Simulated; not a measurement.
**ZnH2O2: the cell at several levels of theory**

How does the equilibrium cell of ZnH2O2 (database structure) depend on the functional? It is relaxed with PBE-D3(BJ), r2SCAN+rVV10 and PBE-D4.

Program: an electronic-structure code. PAW datasets, plane waves, zero pressure. (Simulation; spin polarisation is off.)

### Step 1. Starting point

Space group P-3m1 (No. 164), trigonal; a = 3.239 Å, c = 4.516 Å in the conventional setting, 8.21 Å³ an atom. Near Zn stand 6 O at 2.14 Å; near H stand 1 O at 0.98 Å; near O stand 1 H at 0.98 Å.

Coordinates:

```xyz
5
Lattice="3.2393 0.0000 0.0000 -1.6197 2.8053 0.0000 0.0000 0.0000 4.5160" Properties=species:S:1:pos:R:3 pbc="T T T"
Zn    0.0000    0.0000    0.0000
H     1.6197    0.9351    2.4914
H     0.0000    1.8702    2.0246
O     1.6197    0.9351    3.4674
O     0.0000    1.8702    1.0486
```

### Step 2. Relaxing with PBE-D3(BJ)

input.yaml reads:

```yaml
crystal:
  lattice:
    - [3.2393218761, 0.0, 0.0]
    - [-1.6196609381, 2.8053350358, 0.0]
    - [0.0, 0.0, 4.515999]
  atoms:
    - { symbol: Zn, position: [0.0, 0.0, 0.0] }
    - { symbol: H, position: [0.66666667, 0.33333333, 0.551675] }
    - { symbol: H, position: [0.33333333, 0.66666667, 0.448325] }
    - { symbol: O, position: [0.66666667, 0.33333333, 0.767806] }
    - { symbol: O, position: [0.33333333, 0.66666667, 0.232194] }
kpoints:
  mp_grid: { grid: [12, 12, 6] }
hamiltonian:
  xc: pbe
  dispersion: d3bj
scf:
  occupations: { method: fermi_dirac, width: 0.02 }
relax:
  f_tol: 0.005
  cell: {}
```

Started as:

```
> dft run input.yaml --threads 4 --pin off --max-ram 5529MiB --backend cpu --events-out ev --progress --plain --runs-dir out
```

The program printed (excerpt; [...] marks lines left out):

```text
Warning: RAYON_NUM_THREADS=4 ignored (pool sized by the plan → 4); use --threads N
[...]
Pseudopotentials: kind: paw
Pseudopotential: Zn, paw, valence charge 12, recommended cutoff 420 eV (normal), Zn.paw
Pseudopotential: H, paw, valence charge 1, recommended cutoff 420 eV (normal), H.paw
Pseudopotential: O, paw, valence charge 6, recommended cutoff 420 eV (normal), O.paw
Functional definition: PBE
[...]
Crystal: 5 atoms, lattice volume = 41.039 Å³
Basis set: ecut = 420 eV, 807 PW (Γ), exchange–correlation on 48×48×64 points (8 copies of the dense FFT grid, shifted against one another)
Bands: 18, of which v1, the nominal top of the filled ones, is band 13 counted from 1 (12 counted from 0)
Symmetry: 12 space group operations
Space group: P-3m1 (ITA 164), of the structure as read, at distance tolerance 3.4e-5 Å
k-points: 100 of 864
[...]
SCF iter   1: F=—  HF=-4486.908920 eV  |F-HF|=—  |Δ(HF+E_count)|=         —  Δρ=1.81e-3  dr2=1.17e-3  ethr=1.77e-3  ⟨swp⟩=5.2  Hψ=8252  notcnv=0
[...]
relax step   1: F+E_penalty+E_count = -4486.90896719 eV  Δ(F+E_penalty+E_count) = +0.000e0 eV  max|allowed force component| = 1.501e-1 eV/Å  Δτ_max = 0.0000 Å  P = -2.254 GPa  Ω = 41.039 Å³  (6 SCF iters, dr2 threshold 1.00e-7 eV, accepted)
[...]
SCF converged after 6 iterations
Free energy (F): -4486.917116 eV
[...]
E sigma→0 (E₀):  -4486.917116 eV
Fermi energy:    5.984547 eV
[...]
--- Forces (eV/Å), atoms counted from 1 ---
  atom   1  Zn    -0.00000000    -0.00000000     0.00000000
  atom   2  H     -0.00000000    -0.00000000     0.00197530
  atom   3  H      0.00000000     0.00000000    -0.00197530
  atom   4  O      0.00000000     0.00000000    -0.00443552
  atom   5  O     -0.00000000    -0.00000000     0.00443552
[...]
--- Stress (GPa, compression-positive) ---
       -0.022937      -0.000000      -0.000000
       -0.000000      -0.022937       0.000000
       -0.000000       0.000000      -0.024303
  P = ⅓ Tr σ = -0.0234 GPa (-0.234 kbar)
--- Relaxed structure (4 steps of the walk, 4 accepted, 1 SCFs on fresh bases) ---
  F+E_penalty+E_count = -4486.91711605 eV   max|allowed force component| = 4.436e-3 eV/Å   (the final SCF, on the basis selected at the relaxed cell)
  cell:  # Å, volume = 40.8123 Å³
    - [3.2192601873548927, 2.8688635648802536e-11, -1.1670002142990442e-20]
    - [-1.6096300937022918, 2.7879611036268446, 4.355304092079405e-20]
    - [-1.626936748636863e-20, 6.071810606190944e-20, 4.547248774705435]
  atoms:
    - { symbol: Zn, position: [-5.642706816822961e-34, -8.910565814381186e-35, -3.4571556113699894e-19] }
    - { symbol: H, position: [0.6666666666666665, 0.33333333333333326, 0.5586586314319845] }
    - { symbol: H, position: [0.33333333333333326, 0.6666666666666665, 0.44134136856801554] }
    - { symbol: O, position: [0.6666666666666665, 0.33333333333333326, 0.772536824889571] }
    - { symbol: O, position: [0.33333333333333326, 0.6666666666666665, 0.22746317511042882] }
```

Run time: 5.5 s. Hardware: 4 threads of Arm Neoverse V1, shared host; peak memory 0.39 GiB.

The path of the relaxation:

```csv
step,energy change (meV/atom),largest force (eV/Å),pressure (GPa),volume (Å³/atom)
1,0.0,0.1501,-2.25,8.208
2,-1.2,0.0556,-1.05,8.244
3,-1.9,0.0122,0.04,8.157
4,-1.9,0.0040,0.00,8.162
5,-1.6,0.0044,-0.02,8.162
```

Step 5 solves the same cell on a plane-wave basis chosen anew, so the energy can jump there without a move.

The table lists every geometry solved, with passes on a fresh basis, whose energies don't compare exactly with the rows above.

|  | before | after | change |
| --- | --- | --- | --- |
| a (Å) | 3.239 | 3.219 | -0.62 % |
| c (Å) | 4.516 | 4.547 | +0.69 % |
| volume (Å³/atom) | 8.208 | 8.162 | -0.55 % |
| shortest distance (Å) | 0.976 | 0.973 | -0.36 % |
| space group | P-3m1 | P-3m1 | same |

### Step 3. Relaxing with r2SCAN+rVV10

Start: the result of step 2.

input.yaml reads:

```yaml
crystal:
  lattice:
    - [3.2192601874, 0.0, 0.0]
    - [-1.6096300937, 2.7879611036, 0.0]
    - [0.0, 0.0, 4.5472487747]
  atoms:
    - { symbol: Zn, position: [0.0, 0.0, 0.0] }
    - { symbol: H, position: [0.6666666667, 0.3333333333, 0.5586586314] }
    - { symbol: H, position: [0.3333333333, 0.6666666667, 0.4413413686] }
    - { symbol: O, position: [0.6666666667, 0.3333333333, 0.7725368249] }
    - { symbol: O, position: [0.3333333333, 0.6666666667, 0.2274631751] }
kpoints:
  mp_grid: { grid: [12, 12, 6] }
hamiltonian:
  xc: r2scan
  dispersion: rvv10
scf:
  occupations: { method: fermi_dirac, width: 0.02 }
relax:
  f_tol: 0.005
  cell: {}
```

Started as:

```
> dft run input.yaml --threads 4 --pin off --max-ram 5529MiB --backend cpu --events-out ev --progress --plain --runs-dir out
```

The program printed:

```text
Warning: RAYON_NUM_THREADS=4 ignored (pool sized by the plan → 4); use --threads N
Engine: dft, aarch64-unknown-linux-gnu
[... 1 set-up line as earlier in the session ...]
Pseudopotential: Zn, paw, valence charge 12, recommended cutoff 500 eV (meta_gga), Zn.paw
Pseudopotential: H, paw, valence charge 1, recommended cutoff 500 eV (meta_gga), H.paw
Pseudopotential: O, paw, valence charge 6, recommended cutoff 500 eV (meta_gga), O.paw
Functional definition: r2SCAN+rVV10
  parameter k0 = 0.174
  parameter k1 = 0.065
  parameter a1 = 4.9479
  exchange = r2scan_x(k0 = k0, k1 = k1, a1 = a1)
  correlation = r2scan_c + rvv10(11.95, 0.0093)
Crystal: 5 atoms, lattice volume = 40.812 Å³
Basis set: ecut = 500 eV, 1043 PW (Γ), exchange–correlation on 108×108×160 points (64 copies of the dense FFT grid, shifted against one another)
Bands: 18, of which v1, the nominal top of the filled ones, is band 13 counted from 1 (12 counted from 0)
[... 2 set-up lines as earlier in the session ...]
k-points: 100 of 864
Non-local potential: Zn, projectors of the file, l = 0: 2, l = 1: 2, l = 2: 3, l = 3: 1
Non-local potential: H, projectors of the file, l = 0: 2, l = 1: 1
Non-local potential: O, projectors of the file, l = 0: 2, l = 1: 2, l = 2: 1
PAW form: soft (Blöchl's): semilocal exchange-correlation on the pseudo side does not see the compensation charge
rVV10 density: all electrons in the spheres
PAW frozen core: Zn, regenerated for the run's functional (the file was generated under x = pbe(κ = 0.804, μ = 0.2195149727645171), c = pbe(β = 0.06672455060314922))
PAW frozen core: O, regenerated for the run's functional (the file was generated under x = pbe(κ = 0.804, μ = 0.2195149727645171), c = pbe(β = 0.06672455060314922))
PAW one-centre angular grid: Zn, 590 points (default); XC on 261 of its mesh's 2673 points in the sphere
PAW one-centre angular grid: H, 302 points (default); XC on 160 Gauss nodes
PAW one-centre angular grid: O, 302 points (default); XC on 160 Gauss nodes
Initial density: superposition of atomic densities (neutral atoms: chi_scale 0, normalization atom), corrected by the library's trained network
Initial wavefunctions: pseudopotential atomic-orbital guess
Functional: x = r2scan, c = r2scan + rvv10(b = 11.95, C = 0.0093); τ floored in thin density (d = 2e-4 eV/Å³)
SCF iter   1: F=—  HF=-4494.110498 eV  |F-HF|=—  |Δ(HF+E_count)|=         —  Δρ=1.45e-2  dr2=3.95e-2  dr2_τ=1.82e-1  ethr=1.77e-3  ⟨swp⟩=5.1  Hψ=8435  notcnv=0
preconditioner: auto → none  [insulator: Δε(μ)=3.069 eV  Ē_g=16.335 eV  σ=0.020 eV  W_gap=1.00  n_scr=8 (ndim 8)  ℏωp=29.6 eV  f_vac=0.030  D(μ)=0.00/eV (n_scr^D=0)  ε∞_Penn≈4.3]
SCF iter   2: F=—  HF=-4494.073026 eV  |F-HF|=—  |Δ(HF+E_count)|=   3.75e-2  Δρ=3.86e-3  dr2=3.72e-3  dr2_τ=4.77e-4  ethr=1.52e-4  ⟨swp⟩=2.2  Hψ=4224  notcnv=0  defer=100
SCF iter   3: F=—  HF=-4494.070505 eV  |F-HF|=—  |Δ(HF+E_count)|=   2.52e-3  Δρ=3.27e-3  dr2=1.56e-3  dr2_τ=8.36e-5  ethr=1.43e-5  ⟨swp⟩=2.0  Hψ=3109  notcnv=0
automatic band count: iteration 3 solves 17 bands in place of 18: the levels show a gap, and the empty bands left out lie too high to hold charge; the band table lists the bands solved (type scf.n_extra_bands for more)
SCF iter   4: F=—  HF=-4494.069946 eV  |F-HF|=—  |Δ(HF+E_count)|=   5.59e-4  Δρ=1.23e-3  dr2=4.88e-4  dr2_τ=3.64e-5  ethr=6.01e-6  ⟨swp⟩=3.0  Hψ=3304  notcnv=0
SCF iter   5: F=—  HF=-4494.069915 eV  |F-HF|=—  |Δ(HF+E_count)|=   3.09e-5  Δρ=1.89e-4  dr2=7.07e-6  dr2_τ=5.49e-7  ethr=1.88e-6  ⟨swp⟩=2.1  Hψ=2628  notcnv=0
SCF iter   6: F=—  HF=-4494.069917 eV  |F-HF|=—  |Δ(HF+E_count)|=   1.47e-6  Δρ=5.18e-5  dr2=4.14e-7  dr2_τ=3.96e-8  ethr=2.72e-8  ⟨swp⟩=2.4  Hψ=2890  notcnv=0
SCF iter   7: F=-4494.069917 eV  HF=-4494.069917 eV  |F-HF|=8.25e-9  |Δ(HF+E_count)|=   6.99e-8  Δρ=1.35e-5  dr2=3.54e-8  dr2_τ=3.90e-9  ethr=3.85e-10  ⟨swp⟩=5.0  Hψ=6523  notcnv=0
SCF 1 converged in 7 iterations: F = -4494.069917 eV  dr2 = 3.54e-8
relax step   1: F+E_penalty+E_count = -4494.06991687 eV  Δ(F+E_penalty+E_count) = +0.000e0 eV  max|allowed force component| = 3.539e-1 eV/Å  Δτ_max = 0.0000 Å  P = -4.254 GPa  Ω = 40.812 Å³  (7 SCF iters, dr2 threshold 1.00e-7 eV, accepted)
Crystal: 5 atoms, lattice volume = 39.676 Å³
Basis set: ecut = 500 eV, 983 PW (Γ), exchange–correlation on 108×108×160 points (64 copies of the dense FFT grid, shifted against one another)
rVV10 density: all electrons in the spheres
Initial density: handed on by an earlier stage of this run
Initial wavefunctions: those handed on with the density
iter 1 solved again at ethr=2.24e-5 eV; its pass at ethr=3.10e-3 eV (dr2=5.84e-3 eV) is discarded
SCF iter   1: F=—  HF=-4494.077463 eV  |F-HF|=—  |Δ(HF+E_count)|=         —  Δρ=5.35e-3  dr2=5.79e-3  dr2_τ=2.24e-2  ethr=2.24e-5  ⟨swp⟩=1.5  Hψ=9431  notcnv=0
automatic band count: iteration 1 solves 16 bands in place of 18: the levels show a gap, and the empty bands left out lie too high to hold charge; the band table lists the bands solved (type scf.n_extra_bands for more)
preconditioner: auto → none  [insulator: Δε(μ)=3.153 eV  Ē_g=14.951 eV  σ=0.020 eV  W_gap=1.00  n_scr=8 (ndim 8)  ℏωp=30.1 eV  f_vac=0.023  D(μ)=0.00/eV (n_scr^D=0)  ε∞_Penn≈5.0]
SCF iter   2: F=—  HF=-4494.085906 eV  |F-HF|=—  |Δ(HF+E_count)|=   8.44e-3  Δρ=2.51e-3  dr2=7.87e-4  dr2_τ=1.24e-4  ethr=2.23e-5  ⟨swp⟩=2.7  Hψ=3290  notcnv=0
SCF iter   3: F=—  HF=-4494.085936 eV  |F-HF|=—  |Δ(HF+E_count)|=   2.97e-5  Δρ=1.27e-3  dr2=2.17e-4  dr2_τ=3.75e-5  ethr=3.03e-6  ⟨swp⟩=2.0  Hψ=2909  notcnv=0
SCF iter   4: F=—  HF=-4494.086002 eV  |F-HF|=—  |Δ(HF+E_count)|=   6.55e-5  Δρ=4.75e-4  dr2=3.85e-5  dr2_τ=6.43e-6  ethr=8.35e-7  ⟨swp⟩=2.2  Hψ=2745  notcnv=0
SCF iter   5: F=—  HF=-4494.086012 eV  |F-HF|=—  |Δ(HF+E_count)|=   1.00e-5  Δρ=1.35e-4  dr2=2.31e-6  dr2_τ=5.96e-7  ethr=1.48e-7  ⟨swp⟩=2.0  Hψ=2775  notcnv=0
SCF iter   6: F=-4494.086013 eV  HF=-4494.086013 eV  |F-HF|=6.13e-8  |Δ(HF+E_count)|=   1.72e-6  Δρ=3.73e-5  dr2=3.24e-7  dr2_τ=4.02e-8  ethr=1.92e-9  ⟨swp⟩=5.2  Hψ=6884  notcnv=0
SCF 2 converged in 6 iterations: F = -4494.086013 eV  dr2 = 3.24e-7
relax step   2: F+E_penalty+E_count = -4494.08601329 eV  Δ(F+E_penalty+E_count) = -1.610e-2 eV  max|allowed force component| = 1.094e-1 eV/Å  Δτ_max = 0.0160 Å  P = -1.511 GPa  Ω = 39.676 Å³  energy of the carried Pulay correction = +9.957e-4 eV  (6 SCF iters, dr2 threshold 5.00e-7 eV, accepted)
Crystal: 5 atoms, lattice volume = 39.509 Å³
Basis set: ecut = 500 eV, 1007 PW (Γ), exchange–correlation on 108×108×160 points (64 copies of the dense FFT grid, shifted against one another)
rVV10 density: all electrons in the spheres
iter 1 solved again at ethr=1.06e-5 eV; its pass at ethr=3.10e-3 eV (dr2=2.75e-3 eV) is discarded
SCF iter   1: F=—  HF=-4494.087138 eV  |F-HF|=—  |Δ(HF+E_count)|=         —  Δρ=4.79e-3  dr2=3.00e-3  dr2_τ=1.56e-2  ethr=1.06e-5  ⟨swp⟩=1.4  Hψ=9599  notcnv=0
automatic band count: iteration 1 solves 16 bands in place of 18: the levels show a gap, and the empty bands left out lie too high to hold charge; the band table lists the bands solved (type scf.n_extra_bands for more)
preconditioner: auto → none  [insulator: Δε(μ)=3.154 eV  Ē_g=14.960 eV  σ=0.020 eV  W_gap=1.00  n_scr=8 (ndim 8)  ℏωp=30.1 eV  f_vac=0.028  D(μ)=0.00/eV (n_scr^D=0)  ε∞_Penn≈5.1]
SCF iter   2: F=—  HF=-4494.088572 eV  |F-HF|=—  |Δ(HF+E_count)|=   1.43e-3  Δρ=2.15e-3  dr2=3.62e-4  dr2_τ=1.05e-4  ethr=1.06e-5  ⟨swp⟩=2.1  Hψ=3182  notcnv=0
SCF iter   3: F=—  HF=-4494.088736 eV  |F-HF|=—  |Δ(HF+E_count)|=   1.64e-4  Δρ=1.01e-3  dr2=7.92e-5  dr2_τ=1.82e-5  ethr=1.39e-6  ⟨swp⟩=2.0  Hψ=2718  notcnv=0
SCF iter   4: F=—  HF=-4494.088797 eV  |F-HF|=—  |Δ(HF+E_count)|=   6.14e-5  Δρ=1.82e-4  dr2=3.66e-6  dr2_τ=5.68e-7  ethr=3.05e-7  ⟨swp⟩=2.0  Hψ=2620  notcnv=0
SCF iter   5: F=-4494.088798 eV  HF=-4494.088799 eV  |F-HF|=1.76e-7  |Δ(HF+E_count)|=   1.26e-6  Δρ=4.54e-5  dr2=4.57e-7  dr2_τ=5.82e-8  ethr=1.92e-9  ⟨swp⟩=5.3  Hψ=6985  notcnv=0
SCF 3 converged in 5 iterations: F = -4494.088798 eV  dr2 = 4.57e-7
relax step   3: F+E_penalty+E_count = -4494.08879849 eV  Δ(F+E_penalty+E_count) = -2.785e-3 eV  max|allowed force component| = 3.202e-2 eV/Å  Δτ_max = 0.0205 Å  P = +0.229 GPa  Ω = 39.509 Å³  energy of the carried Pulay correction = +1.144e-3 eV  (5 SCF iters, dr2 threshold 5.00e-7 eV, accepted)
Crystal: 5 atoms, lattice volume = 39.485 Å³
rVV10 density: all electrons in the spheres
iter 1 solved again at ethr=5.90e-7 eV; its pass at ethr=3.10e-3 eV (dr2=1.53e-4 eV) is discarded
SCF iter   1: F=—  HF=-4494.088815 eV  |F-HF|=—  |Δ(HF+E_count)|=         —  Δρ=1.22e-3  dr2=1.41e-4  dr2_τ=1.25e-3  ethr=5.90e-7  ⟨swp⟩=2.3  Hψ=9329  notcnv=0
automatic band count: iteration 1 solves 16 bands in place of 18: the levels show a gap, and the empty bands left out lie too high to hold charge; the band table lists the bands solved (type scf.n_extra_bands for more)
preconditioner: auto → none  [insulator: Δε(μ)=3.134 eV  Ē_g=14.929 eV  σ=0.020 eV  W_gap=1.00  n_scr=8 (ndim 8)  ℏωp=30.1 eV  f_vac=0.028  D(μ)=0.00/eV (n_scr^D=0)  ε∞_Penn≈5.1]
SCF iter   2: F=—  HF=-4494.088958 eV  |F-HF|=—  |Δ(HF+E_count)|=   1.44e-4  Δρ=5.70e-4  dr2=2.21e-5  dr2_τ=6.24e-6  ethr=5.41e-7  ⟨swp⟩=2.0  Hψ=3117  notcnv=0
SCF iter   3: F=—  HF=-4494.088973 eV  |F-HF|=—  |Δ(HF+E_count)|=   1.43e-5  Δρ=1.97e-4  dr2=5.03e-6  dr2_τ=1.18e-6  ethr=8.48e-8  ⟨swp⟩=2.0  Hψ=2692  notcnv=0
SCF iter   4: F=-4494.088974 eV  HF=-4494.088974 eV  |F-HF|=1.65e-8  |Δ(HF+E_count)|=   9.07e-7  Δρ=3.52e-5  dr2=1.69e-7  dr2_τ=3.36e-8  ethr=1.19e-9  ⟨swp⟩=3.7  Hψ=7662  notcnv=0
SCF 4 converged in 4 iterations: F = -4494.088974 eV  dr2 = 1.69e-7
relax step   4: F+E_penalty+E_count = -4494.08897359 eV  Δ(F+E_penalty+E_count) = -1.751e-4 eV  max|allowed force component| = 8.390e-4 eV/Å  Δτ_max = 0.0049 Å  P = +0.007 GPa  Ω = 39.485 Å³  energy of the carried Pulay correction = +1.166e-3 eV  (4 SCF iters, dr2 threshold 3.10e-7 eV, accepted)
rVV10 density: all electrons in the spheres
Initial wavefunctions: pseudopotential atomic-orbital guess (no wavefunctions were taken with the density)
iter 1 solved again at ethr=7.71e-8 eV; its pass at ethr=3.10e-3 eV (dr2=2.00e-5 eV) is discarded
SCF iter   1: F=—  HF=-4494.087748 eV  |F-HF|=—  |Δ(HF+E_count)|=         —  Δρ=1.39e-4  dr2=9.22e-7  dr2_τ=2.02e-6  ethr=7.71e-8  ⟨swp⟩=3.2  Hψ=13556  notcnv=0
preconditioner: auto → none  [insulator: Δε(μ)=3.136 eV  Ē_g=16.469 eV  σ=0.020 eV  W_gap=1.00  n_scr=8 (ndim 8)  ℏωp=30.1 eV  f_vac=0.028  D(μ)=0.00/eV (n_scr^D=0)  ε∞_Penn≈4.3]
SCF iter   2: F=—  HF=-4494.087753 eV  |F-HF|=—  |Δ(HF+E_count)|=   4.62e-6  Δρ=7.26e-5  dr2=3.06e-7  dr2_τ=3.81e-7  ethr=3.55e-9  ⟨swp⟩=2.0  Hψ=3064  notcnv=0
SCF iter   3: F=—  HF=-4494.087754 eV  |F-HF|=—  |Δ(HF+E_count)|=   8.67e-7  Δρ=2.40e-5  dr2=1.19e-7  dr2_τ=3.00e-8  ethr=1.18e-9  ⟨swp⟩=2.0  Hψ=3100  notcnv=0
SCF iter   4: F=—  HF=-4494.087754 eV  |F-HF|=—  |Δ(HF+E_count)|=   4.58e-9  Δρ=2.73e-6  dr2=4.60e-10  dr2_τ=5.62e-10  ethr=4.59e-10  ⟨swp⟩=2.0  Hψ=2954  notcnv=0
SCF iter   5: F=—  HF=-4494.087754 eV  |F-HF|=—  |Δ(HF+E_count)|=   1.72e-9  Δρ=9.10e-7  dr2=6.00e-11  dr2_τ=5.74e-11  ethr=1.00e-12  ⟨swp⟩=5.0  Hψ=6995  notcnv=0
SCF iter   6: F=-4494.087754 eV  HF=-4494.087754 eV  |F-HF|=1.73e-11  |Δ(HF+E_count)|=  2.02e-10  Δρ=2.30e-7  dr2=1.27e-11  dr2_τ=9.05e-13  ethr=1.00e-12  ⟨swp⟩=4.9  Hψ=6206  notcnv=0
SCF 5 converged in 6 iterations: F = -4494.087754 eV  dr2 = 1.27e-11
relax step   5: F+E_penalty+E_count = -4494.08775391 eV  Δ(F+E_penalty+E_count) = +1.220e-3 eV  max|allowed force component| = 1.633e-3 eV/Å  Δτ_max = 0.0000 Å  P = +0.014 GPa  Ω = 39.485 Å³  stress off target by 1.39e-2 GPa  SCF on the basis re-selected at this cell (its energy is not comparable with the rows above)  (6 SCF iters)
basis re-selected at this cell: Δ(F+E_penalty+E_count) = +1.220e-3 eV, ΔP = +0.007 GPa vs the last step (what re-selecting the basis moved, of the pressure what is left beyond the Pulay correction that the steps carried, after the strain that the cell walked since its last selection, with what the two solves' SCF thresholds leave and, on support functions, any second-order correction that the steps lacked; it is no measure of the basis error at this ecutwfc). This SCF's stress stands 1.39e-2 GPa from its target on what of the cell is left free (relax.cell.stress_tol is 5.00e-2 GPa) and its largest allowed force component is 1.63e-3 eV/Å (relax.f_tol is 5.00e-3 eV/Å): within both
SCF converged after 6 iterations
Free energy (F): -4494.087754 eV
Harris-Foulkes:  -4494.087754 eV  (|F-HF|=1.73e-11)
Internal energy: -4494.087754 eV  (E = F + TS)
E sigma→0 (E₀):  -4494.087754 eV
Fermi energy:    6.282406 eV
--- Per-component energies (eV) ---
  E_band       = -38.544674
  E_kinetic    = 512.198036
  E_local      = -2658.564174  (includes V_loc(G=0)·N_el)
  E_nonlocal   = 725.358064
  E_hartree    = 1076.003840
  E_xc         = -285.317776
  E_vxc        = -287.973046  (∫ρ·V_xc dr)
  E_paw        = -2179.600124  (= ΣΔE_a)
  E_vpaw       = -499.680616  (= ΣTr[D̂ρ^β])
  E_aug_tail   = 0.001017  (compensation charges beyond the density's cutoff)
  E_vtau       = 18.108471  (kinetic-family band-sum trace: ∫τ·v_τ [+ j·A + Jᵃ·Aᵃ] dr)
  E_ewald      = -1683.920137
  E_core_change = -0.246501  (= ΣΔE_core)
  E_smearing   = -0.000000  (= −TS)
  E_closure    = 0.000000  (closes the sum)
  Σ components = -4494.087754   (vs F -4494.087754, Δ=0.00e0)
--- Forces (eV/Å), atoms counted from 1 ---
  atom   1  Zn     0.00000000    -0.00000000     0.00000000
  atom   2  H     -0.00000000     0.00000000    -0.00115375
  atom   3  H      0.00000000    -0.00000000     0.00115375
  atom   4  O     -0.00000000    -0.00000000     0.00163311
  atom   5  O      0.00000000     0.00000000    -0.00163311
  max |Σ_I F_I| component: 6.47e-32 eV/Å
--- Stress (GPa, compression-positive) ---
        0.013588       0.000000       0.000000
       -0.000000       0.013588      -0.000000
        0.000000      -0.000000       0.013884
  P = ⅓ Tr σ = 0.0137 GPa (0.137 kbar)
--- Relaxed structure (4 steps of the walk, 4 accepted, 1 SCFs on fresh bases) ---
  F+E_penalty+E_count = -4494.08775391 eV   max|allowed force component| = 1.633e-3 eV/Å   (the final SCF, on the basis selected at the relaxed cell)
  cell:  # Å, volume = 39.4846 Å³
    - [3.174450868673084, 0.0, 0.0]
    - [-1.587225434336542, 2.7491550953364694, -8.317550047332209e-34]
    - [0.0, -1.3566175371620043e-33, 4.524392882073942]
  atoms:
    - { symbol: Zn, position: [-4.0993495443936247e-35, 5.7566858383612e-36, 1.9074428978116045e-19] }
    - { symbol: H, position: [0.6666666666666667, 0.33333333333333337, 0.5585746874989037] }
    - { symbol: H, position: [0.33333333333333337, 0.6666666666666667, 0.4414253125010963] }
    - { symbol: O, position: [0.6666666666666667, 0.33333333333333337, 0.7717929460399765] }
    - { symbol: O, position: [0.33333333333333337, 0.6666666666666667, 0.22820705396002344] }
```

Run time: 14 s. Hardware: 4 threads of Arm Neoverse V1, shared host; peak memory 0.55 GiB.

Ionic steps:

```csv
step,energy change (meV/atom),largest force (eV/Å),pressure (GPa),volume (Å³/atom)
1,0.0,0.3539,-4.25,8.162
2,-3.2,0.1094,-1.51,7.935
3,-3.8,0.0320,0.23,7.902
4,-3.8,0.0008,0.01,7.897
5,-3.6,0.0016,0.01,7.897
```

Step 5 solves the same cell on a plane-wave basis chosen anew, so the energy can jump there without a move.

The table lists every geometry solved, with passes on a fresh basis, whose energies don't compare exactly with the rows above.

|  | before | after | change |
| --- | --- | --- | --- |
| a (Å) | 3.219 | 3.174 | -1.39 % |
| c (Å) | 4.547 | 4.524 | -0.50 % |
| volume (Å³/atom) | 8.162 | 7.897 | -3.25 % |
| shortest distance (Å) | 0.973 | 0.965 | -0.81 % |
| space group | P-3m1 | P-3m1 | same |

(Part 1 of 2 ends here.)
